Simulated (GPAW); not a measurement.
# SiRu (Pm-3m) in GPAW: further runs

One crystal, SiRu, is run at these levels: PBEsol, PBEsol+D3, PBEsol+D3(BJ); tasks: relaxation of cell and atoms.

All numbers are computed with GPAW 26.7.0; they aren't measurements. Logs are shortened: lines on timing, memory, paths and dates and some standing lists are left out, and cuts for length are marked. The log counts tension as positive stress, the text compression.

**1. The crystal as given**

The structure is cubic, space group Pm-3m (No. 221). Conventional cell: a = 2.916 Å, b = 2.916 Å, c = 2.916 Å, α = 90.00°, β = 90.00°, γ = 90.00°. Ru (site symmetry m-3m) has 8 Si at 2.53 Å as nearest neighbours. Si (site symmetry m-3m) is surrounded by 8 Ru at 2.53 Å.

The cell comes from a database or a generator and needn't be the stable form of this composition.

**2. Relaxation of cell and atoms, PBEsol**

Input file run.py:

```python
from ase import Atoms
from ase.filters import FrechetCellFilter
from ase.io import write
from ase.optimize import BFGS
from gpaw import GPAW, PW, setup_paths

setup_paths.insert(0, '.')

atoms = Atoms(['Ru', 'Si'],
              cell=[[2.91612407, 0.0, 0.0],
                    [0.0, 2.91612407, 0.0],
                    [0.0, 0.0, 2.91612407]],
              scaled_positions=[[0.0, 0.0, 0.0],
                                [0.5, 0.5, 0.5]],
              pbc=True)

calc = GPAW(mode=PW(600),
            xc='PBEsol',
            kpts={'size': (9, 9, 9), 'gamma': True},
            occupations={'name': 'fermi-dirac', 'width': 0.05},
            nbands=20,
            convergence={'density': 1e-05, 'forces': 0.0001},
            maxiter=150,
            txt='gpaw.txt')
atoms.calc = calc
opt = BFGS(FrechetCellFilter(atoms), trajectory='relax.traj', logfile='-')
done = opt.run(fmax=0.02, steps=60)
calc.write('gs.gpw')
write('result.traj', atoms)
print('Converged:', done)
print('Cell:', atoms.cell.cellpar().round(4))
print('Volume:', round(atoms.get_volume(), 4))
print(atoms.get_scaled_positions().round(5))
```

Potentials or basis: PAW data sets generated in the run's folder for this functional, pw.

The run is started by

```sh
$ gpaw-setup -f PBEsol Ru Si
$ OMP_NUM_THREADS=1 python run.py
```

gpaw.txt:

```text
__  _  _
 | _ |_)|_||  |
 |__||  | ||/\| - 26.7.0

Input parameters:
  mode=PW(ecut=600.0),
  convergence={'density': 1e-05, 'forces': 0.0001},
  kpts=MonkhorstPack(size=(9, 9, 9), gamma=True),
  maxiter=150,
  nbands=20,
  occupations=Occupations(name='fermi-dirac', width=0.05),
  xc=XC(name='PBEsol')

Diagonalizing LCAO Hamiltonian
Converting LCAO to pw mode
   .------.
  /|      |
 * |      |
 | | Si   |
 | .------.
 |/      /
 Ru-----*

Atoms  # Å, Bohr magnetons
|   | symbol |        x |        y |        z |    initial magnetic moments |
|---|--------|----------|----------|----------|-----------------------------|
| 0 |     Ru | 0.000000 | 0.000000 | 0.000000 | ( 0.0000,  0.0000,  0.0000) |
| 1 |     Si | 1.458062 | 1.458062 | 1.458062 | ( 0.0000,  0.0000,  0.0000) |

Unit cell  # Å
| periodic |        x |        y |        z |  lengths |    angles |
|----------|----------|----------|----------|----------|-----------|
|      yes | 2.916124 | 0.000000 | 0.000000 | 2.916124 | 90.000000 |
|      yes | 0.000000 | 2.916124 | 0.000000 | 2.916124 | 90.000000 |
|      yes | 0.000000 | 0.000000 | 2.916124 | 2.916124 | 90.000000 |

Number of symmetries: 48
Symmetry operations  # r_c * U_cc + t_c -> r_c
|    | kind |            matrix            |
|----|------|------------------------------|
|  0 |  E   |  1, 0, 0,  0, 1, 0,  0, 0, 1 |
|  1 |  σ   |  1, 0, 0,  0, 1, 0,  0, 0,-1 |
|  2 |  σ   |  1, 0, 0,  0, 0, 1,  0, 1, 0 |
|  3 |  C4  |  1, 0, 0,  0, 0, 1,  0,-1, 0 |
|  4 |  C4  |  1, 0, 0,  0, 0,-1,  0, 1, 0 |
|  5 |  σ   |  1, 0, 0,  0, 0,-1,  0,-1, 0 |
|  6 |  σ   |  1, 0, 0,  0,-1, 0,  0, 0, 1 |
|  7 |  C2  |  1, 0, 0,  0,-1, 0,  0, 0,-1 |
|  8 |  σ   |  0, 1, 0,  1, 0, 0,  0, 0, 1 |
|  9 |  C2  |  0, 1, 0,  1, 0, 0,  0, 0,-1 |
| 10 |  C3  |  0, 1, 0,  0, 0, 1,  1, 0, 0 |
| 11 |  S6  |  0, 1, 0,  0, 0, 1, -1, 0, 0 |
| 12 |  S6  |  0, 1, 0,  0, 0,-1,  1, 0, 0 |
| 13 |  C3  |  0, 1, 0,  0, 0,-1, -1, 0, 0 |
| 14 |  C4  |  0, 1, 0, -1, 0, 0,  0, 0, 1 |
| 15 |  S4  |  0, 1, 0, -1, 0, 0,  0, 0,-1 |
| 16 |  C3  |  0, 0, 1,  1, 0, 0,  0, 1, 0 |
| 17 |  S6  |  0, 0, 1,  1, 0, 0,  0,-1, 0 |
| 18 |  σ   |  0, 0, 1,  0, 1, 0,  1, 0, 0 |
| 19 |  C4  |  0, 0, 1,  0, 1, 0, -1, 0, 0 |
| 20 |  C2  |  0, 0, 1,  0,-1, 0,  1, 0, 0 |
| 21 |  S4  |  0, 0, 1,  0,-1, 0, -1, 0, 0 |
| 22 |  S6  |  0, 0, 1, -1, 0, 0,  0, 1, 0 |
| 23 |  C3  |  0, 0, 1, -1, 0, 0,  0,-1, 0 |
| 24 |  S6  |  0, 0,-1,  1, 0, 0,  0, 1, 0 |
| 25 |  C3  |  0, 0,-1,  1, 0, 0,  0,-1, 0 |
| 26 |  C4  |  0, 0,-1,  0, 1, 0,  1, 0, 0 |
| 27 |  σ   |  0, 0,-1,  0, 1, 0, -1, 0, 0 |
| 28 |  S4  |  0, 0,-1,  0,-1, 0,  1, 0, 0 |
| 29 |  C2  |  0, 0,-1,  0,-1, 0, -1, 0, 0 |
| 30 |  C3  |  0, 0,-1, -1, 0, 0,  0, 1, 0 |
| 31 |  S6  |  0, 0,-1, -1, 0, 0,  0,-1, 0 |
| 32 |  C4  |  0,-1, 0,  1, 0, 0,  0, 0, 1 |
| 33 |  S4  |  0,-1, 0,  1, 0, 0,  0, 0,-1 |
| 34 |  S6  |  0,-1, 0,  0, 0, 1,  1, 0, 0 |
| 35 |  C3  |  0,-1, 0,  0, 0, 1, -1, 0, 0 |
| 36 |  C3  |  0,-1, 0,  0, 0,-1,  1, 0, 0 |
| 37 |  S6  |  0,-1, 0,  0, 0,-1, -1, 0, 0 |
| 38 |  σ   |  0,-1, 0, -1, 0, 0,  0, 0, 1 |
| 39 |  C2  |  0,-1, 0, -1, 0, 0,  0, 0,-1 |
| 40 |  σ   | -1, 0, 0,  0, 1, 0,  0, 0, 1 |
| 41 |  C2  | -1, 0, 0,  0, 1, 0,  0, 0,-1 |
| 42 |  C2  | -1, 0, 0,  0, 0, 1,  0, 1, 0 |
| 43 |  S4  | -1, 0, 0,  0, 0, 1,  0,-1, 0 |
| 44 |  S4  | -1, 0, 0,  0, 0,-1,  0, 1, 0 |
| 45 |  C2  | -1, 0, 0,  0, 0,-1,  0,-1, 0 |
| 46 |  C2  | -1, 0, 0,  0,-1, 0,  0, 0, 1 |
| 47 |  i   | -1, 0, 0,  0,-1, 0,  0, 0,-1 |

BZ-sampling:
  Number of BZ points: 729
  Number of IBZ points: 35

  Monkhorst-Pack size: [9, 9, 9]
  Monkhorst-Pack shift: [0, 0, 0]

K-points  # in reciprocal-cell coordinates
|     |                                coordinates |     weight |
|-----|--------------------------------------------|------------|
|   0 | (  0.00000000,   0.00000000,   0.00000000) | 0.00137174 |
|   1 | (  0.11111111,   0.00000000,   0.00000000) | 0.00823045 |
|   2 | (  0.11111111,   0.11111111,   0.00000000) | 0.01646091 |
|   3 | (  0.11111111,   0.11111111,   0.11111111) | 0.01097394 |
|   4 | (  0.22222222,   0.00000000,   0.00000000) | 0.00823045 |
|   5 | (  0.22222222,   0.11111111,   0.00000000) | 0.03292181 |
|   6 | (  0.22222222,   0.11111111,   0.11111111) | 0.03292181 |
|   7 | (  0.22222222,   0.22222222,   0.00000000) | 0.01646091 |
|   8 | (  0.22222222,   0.22222222,   0.11111111) | 0.03292181 |
|   9 | (  0.22222222,   0.22222222,   0.22222222) | 0.01097394 |
| ... |                                            |            |
|  34 | (  0.44444444,   0.44444444,   0.44444444) | 0.01097394 |

Plane wave coefficients: 849
Cutoff: 600.0 eV

Spin-components: 1 (collinear spins)
Bands:           20
Projectors:      11
Spin-degeneracy: 2
Datatype:        complex128

Parallelization:
  kpt:    1
  domain: 1
  band:   1

Density:
  Valence electrons: 20.0
  Components: 1
  Grid points: [18 18 18]
  Charge: 0.0  # |e|

Potential:
  Grid points: [18 18 18]

species:
  Ru:
    name:    Ruthenium
    Z:       44.0
    valence: 16
    core:    28
    charge:  0.0  # [|e|]
    compensation charges:
      type: gauss
      rc: 0.39  # [Å]
      lmax: 2
    cutoffs:
      filter: 2.16  # [Å]
      core: 1.30  # [Å]
    projectors
    | kind |    occ | energy [eV] | rcut [Å] |
    |------|--------|-------------|----------|
    |   4s |  2.000 |     -76.260 |    1.281 |
    |   5s |  1.000 |      -4.265 |    1.281 |
    |   4p |  6.000 |     -46.387 |    1.286 |
    |   5p |  0.000 |      -0.866 |    1.286 |
    |   4d |  7.000 |      -5.218 |    1.254 |
    |    d |        |      21.994 |    1.254 |

    Using partial waves for Ru as LCAO basis

  Si:
    name:    Silicon
    Z:       14.0
    valence: 4
    core:    10
    charge:  0.0  # [|e|]
    compensation charges:
      type: gauss
      rc: 0.33  # [Å]
      lmax: 2
    cutoffs:
      filter: 1.86  # [Å]
      core: 2.06  # [Å]
    projectors
    | kind |    occ | energy [eV] | rcut [Å] |
    |------|--------|-------------|----------|
    |   3s |  2.000 |     -10.768 |    1.058 |
    |   3p |  2.000 |      -4.057 |    1.058 |
    |    s |        |      16.444 |    1.058 |
    |    p |        |      23.155 |    1.058 |
    |    d |        |       0.000 |    1.058 |

    Using partial waves for Si as LCAO basis

Reference energy: -131053.735456  # eV

eigensolver:
  PPCG
  Converge bands: occupied
  niter=2

density mixing:
  MSR1-Mixer
  Pratt-step length: 0.05
  Maximum mixing coefficient: 0.75
  Old densities: 10
  SVD Regularization: 0.005
  Good broyden scale: 1.0
  Trust region scale: 1.0
  Backstep threshold: 4.0
  History deletion threshold: 6.0
  Fourier metric: weight=20.0, sigma=0.015

occupation numbers:
  Fermi-Dirac:
    width: 0.0500  # eV

poisson solver:
  ecut: 4800.0  # eV

xc functional:
  name: PBEsol with 2 nearest neighbor stencil

convergence criteria:
- Maximum integral of absolute [dens]ity change: 1e-05 electrons / valence electron
- Maximum change in the atomic [forces] across last 2 cycles: 0.0001 eV/Ang OR
Maximum error relative to the maximum force is below inf
- Maximum [total energy] change in last 3 cyles: 0.0005 eV / valence electron
- Maximum integral of absolute [eigenst]ate change: 4e-08 eV^2 / valence electron
maximum number of iterations: 150

SCF iterations
|iter     | |      energy | eigst |  dens |force |
|---------|-|-------------|-------|-------|------|
|iter:   1| |  -18.374968 | +0.50 |       |      |
|iter:   2| |  -18.082131 | -2.47 | -1.04 |      |
|iter:   3| |  -17.521527 | -1.81 | -1.12 |      |
|iter:   4| |  -17.507929 | -3.45 | -1.67 |      |
|iter:   5| |  -17.505205 | -3.63 | -1.93 |      |
|iter:   6| |  -17.505330c| -4.99 | -2.76 |      |
|iter:   7| |  -17.505363c| -5.80 | -3.23 |      |
|iter:   8| |  -17.505364c| -8.14c| -4.18 |      |
|iter:   9| |  -17.505364c| -7.51c| -4.55 |      |
|iter:  10| |  -17.505364c| -8.62c| -5.95c|      |
|iter:  11| |  -17.505364c| -9.44c| -6.27c|-24.85c|

Converged in 11 steps
Energy contributions relative to reference atoms: (reference = -131053.735456)

Energy contributions:
  Kinetic:           5.118875
  Coulomb:          -5.330848
  Zero:             -0.269595
  External:          0.000000
  Xc:              -17.022142
  Entropy:          -0.003308
  Spinorbit:         0.000000
  ----------------------------
  Free energy:     -17.507018
  Extrapolated:    -17.505364

dipole moment: (-10.157664, -10.157664, -10.157664)  # |e|*Ang

Fermi level: 13.284
Eigenvalues  # (at kpt = [0.000, 0.000, 0.000])
| band index |      eig [eV] | occ [0-2] |
|------------|---------------|-----------|
|          0 |       -59.583 |     2.000 |
|        ... |               |           |
|          2 |       -29.571 |     2.000 |
|          3 |       -29.571 |     2.000 |
|          4 |         0.051 |     2.000 |
|          5 |         8.087 |     2.000 |
|          6 |         8.087 |     2.000 |
|          7 |        12.350 |     2.000 |
[... 8 lines left out ...]
|         16 |        32.610 |     0.000 |
|         17 |        32.644 |     0.000 |
|        ... |               |           |
|         19 |        32.644 |     0.000 |

No gap
No difference between direct/indirect transitions

Stress tensor  # eV/Ang^3
|        x |        y |        z |
|----------|----------|----------|
| 0.001339 | 0.000000 | 0.000000 |
| 0.000000 | 0.001339 | 0.000000 |
| 0.000000 | 0.000000 | 0.001339 |

Forces  # eV/Ang
|        x |        y |        z |
|----------|----------|----------|
| -0.00000 |  0.00000 |  0.00000 |  # Ru   0
| -0.00000 | -0.00000 | -0.00000 |  # Si   1

# Writing to gs.gpw (mode='')
```

Wall time 19 s (1 thread of Arm Neoverse V1, shared host); peak memory 0.16 GiB.

What came out:

```yaml
Free_energy: -17.5070 eV
Pressure_after_relaxing: -0.2 GPa
Band_gap_on_the_k_mesh: none (metal or under the smearing width)
```

Final structure:
```
Ru Si
1.0
     2.91612    0.00000    0.00000
     0.00000    2.91612    0.00000
     0.00000    0.00000    2.91612
Ru Si
1 1
Direct
  0.00000 0.00000 0.00000
  0.50000 0.50000 0.50000
```

Caveat: the relaxation stopped at its first step, so nothing moved; the real-space grid changes only in steps as the cell moves.

[end of part 1 of 2]
